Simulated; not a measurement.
## Sn2Pt under changes of volume

One of the cells (22.102 Å³/atom); the others are scaled copies at fixed shape and fractional positions:

```
CELL_PARAMETERS angstrom
0.00000 3.21250 3.21250
3.21250 0.00000 3.21250
3.21250 3.21250 0.00000
ATOMIC_POSITIONS crystal
Pt 0.00000 0.00000 0.00000
Sn 0.75000 0.75000 0.75000
Sn 0.25000 0.25000 0.25000
```

* Program: an electronic-structure code
* Functional: LDA
* Potentials or basis: built-in PAW
* Cutoff: 420 eV (not typed: the program's choice for these potentials)
* k mesh: 7 × 7 × 7
* Occupations: fermi-dirac, width 0.05 eV
* Spin: no spin polarisation

```tsv
volume (Å³/atom)	energy over the lowest point (meV/atom)	pressure (GPa)
20.776	24.22	7.2
21.218	8.42	4.2
21.660	0.65	1.5
22.102	0.00	-0.9
22.544	5.62	-3.0
22.986	16.84	-4.9
23.428	?	?
```

What does the run at 23.428 Å³/atom give?

Energy over the lowest point 32.93 meV/atom; pressure -6.5 GPa.

Worked out: A Birch-Murnaghan fit of order 3 (a polynomial in V^(-2/3)) to the other rows has its minimum at 21.92 Å³/atom with B0 = V·E''(V) = 119 GPa and B' = 5.0. It gives 32.98 meV/atom at 23.428 Å³/atom, against the run's 32.93, and -dE/dV = -6.7 GPa, against -6.5.

Energies are extrapolated to zero smearing.

Caveats: the PAW data sets come from PBE, with cores solved anew for the run's functional, which leaves a small shift of forces and pressure.

Timing: 7 timed runs behind this (LDA single point; inputs of 3 atoms) took 1 to 1.6 s of wall time each (median 1.1 s), on 2 threads of Arm Neoverse V2. Launch command: `dft run input.yaml --threads 2 --pin off --max-ram 5632MiB --backend cpu --events-out ev --progress --plain --runs-dir out`. The hosts were shared, and the program was a development build.
